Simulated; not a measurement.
**Ta2N: the effect of functional**

The system is Ta2N.

```
CELL_PARAMETERS angstrom
3.07079 0.00000 0.00000
-1.53540 2.65938 0.00000
0.00000 0.00000 4.80402
ATOMIC_POSITIONS crystal
Ta 0.33333 0.66667 0.25471
Ta 0.66667 0.33333 0.74529
N 0.00000 0.00000 0.00000
```

The cell comes from a database or a generator and needn't be the stable form of this composition.

The cell isn't the ideal one: volume scaled by 0.96.

Alike in all runs:

- Program: an electronic-structure code
- Task: single point
- Potentials or basis: all-electron LAPW, scalar-relativistic
- Cutoff: 347 eV (chosen from the basis error)
- Basis error allowed: 0.002 eV/atom
- k mesh: 10 × 10 × 6
- Occupations: fermi-dirac, width 0.05 eV
- Spin: no spin polarisation

| functional | pressure (GPa) | largest force (eV/Å) |
| --- | --- | --- |
| LDA | ? | ? |
| PBEsol | 2.5 | 0.06 |
| r2SCAN | 7.0 | 0.35 |

Q: What does the run with functional LDA give?

A: Pressure -3.3 GPa; largest force 0.22 eV/Å.

Wall time of the runs with 3 atoms in the input: PBEsol single point, 31 s; LDA single point, 31 s; r2SCAN single point, 36 s. They ran on 2 threads of Arm Neoverse V1. This isn't a like-for-like benchmark. The hosts were shared with other jobs. The program was a development build.
